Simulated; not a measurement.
## NiPt: relaxation of cell and atoms with revPBE+D3(BJ)

NiPt:

```
Pt Ni
1.0
     2.70994    0.00000    0.00000
     0.00000    2.70994    0.00000
     0.00000    0.00000    3.57832
Pt Ni
1 1
Direct
  0.00000 0.00000 0.00000
  0.50000 0.50000 0.50000
```

The cell comes from a database or a generator and needn't be the stable form of this composition.

| Quantity | Value |
| --- | --- |
| Program | unnamed code |
| Task | relaxation of cell and atoms |
| Functional | revPBE |
| Dispersion | D3(BJ) |
| Potentials or basis | built-in PAW |
| Cutoff | 420 eV (not typed: the program's choice for these potentials) |
| k mesh | 10 × 10 × 8 |
| Occupations | fermi-dirac, width 0.05 eV |
| Spin | collinear spin, ferromagnetic start |
| Starting moments | [0.0, 1.0] μB |

```json
{
 "Relaxed volume": "12.80 Å³/atom",
 "Relaxed cell": "a = 2.689 Å, b = 2.689 Å, c = 3.539 Å, α = 90.00°, β = 90.00°, γ = 90.00°",
 "Space group after relaxing (to 0.05 Å)": "P4/mmm (No. 123)",
 "Energy gained by relaxing": "6.4 meV/atom",
 "Ionic steps": "6",
 "Pressure after relaxing": "0.0 GPa",
 "Band gap on the k mesh": "none (metal or under the smearing width)",
 "Net moment": "1.09 μB per cell",
 "Absolute moment": "1.18 μB per cell",
 "Site moments": "Pt +0.37; Ni +0.76 μB"
}
```

Step by step:
| step | energy change (eV) | largest force (eV/Å) | volume (Å³) |
| --- | --- | --- | --- |
| 1 | 0.0000 | 0.0000 | 26.28 |
| 2 | -0.0124 | 0.0000 | 25.45 |
| 3 | -0.0132 | 0.0000 | 25.61 |
| 4 | -0.0132 | 0.0000 | 25.60 |
| 5 | -0.0133 | 0.0000 | 25.59 |
| 6 | -0.0128 | 0.0000 | 25.59 |

Final structure:
```cif
data_structure
_symmetry_space_group_name_H-M 'P 1'
_symmetry_Int_Tables_number 1
_cell_length_a 2.6892
_cell_length_b 2.6892
_cell_length_c 3.5389
_cell_angle_alpha 90.000
_cell_angle_beta 90.000
_cell_angle_gamma 90.000
_cell_volume 25.59
loop_
_atom_site_label
_atom_site_type_symbol
_atom_site_fract_x
_atom_site_fract_y
_atom_site_fract_z
_atom_site_occupancy
Pt1 Pt 0.00000 0.00000 0.00000 1
Ni1 Ni 0.50000 0.50000 0.50000 1
```

Levels at points of the mesh, in eV from the Fermi level:
Spin up:
```
              k point  band 16  band 17  band 18  band 19  band 20  band 21  band 22  band 23
   (0.00, 0.00, 0.00)    -1.15    -0.23    -0.11    -0.11     3.09    11.21    11.81    11.81
  (0.00, 0.00, -0.50)    -1.93    -1.93    -1.76    -1.31    -0.75    15.79    16.42    16.84
  (0.00, -0.50, 0.00)    -1.90    -1.77    -1.54     0.27     2.34    11.13    11.56    14.31
 (0.00, -0.50, -0.50)    -0.49    -0.48    -0.37    -0.17    -0.08     5.27     7.24    16.77
 (-0.50, -0.50, 0.00)    -0.12    -0.12     0.76     1.55     1.55     8.09    10.07    11.49
(-0.50, -0.50, -0.50)    -1.43    -0.78     0.77     7.28     7.28     7.34     8.62     9.31
```
Spin down:
| k point | band 16 | band 17 | band 18 | band 19 | band 20 | band 21 |
| --- | --- | --- | --- | --- | --- | --- |
| (0.00, 0.00, 0.00) | -0.64 | 0.28 | 0.65 | 0.65 | 3.08 | 11.40 |
| (0.00, 0.00, -0.50) | -1.27 | -0.96 | -0.96 | -0.50 | -0.49 | 15.90 |
| (0.00, -0.50, 0.00) | -1.24 | -1.14 | -0.77 | 0.83 | 2.58 | 11.26 |
| (0.00, -0.50, -0.50) | -0.38 | -0.13 | 0.34 | 0.39 | 0.53 | 5.66 |
| (-0.50, -0.50, 0.00) | 0.73 | 0.73 | 1.09 | 1.54 | 1.54 | 8.36 |
| (-0.50, -0.50, -0.50) | -0.94 | -0.03 | 1.10 | 7.51 | 7.54 | 7.54 |

It took 88 s on 2 threads of Intel(R) Xeon(R) Processor @ 2.50GHz (Skylake/Cascade Lake), on a shared host, peak memory 0.45 GiB.

Caveat: the plane-wave basis is chosen anew once the cell has moved, so the energies of steps on either side of that aren't comparable; pairwise dispersion overbinds metals, which lowers pressure and volume; the PAW data sets come from PBE, with cores solved anew for the run's functional, which leaves a small shift of forces and pressure. The run has no spin-orbit coupling, so splittings on Pt are missing.
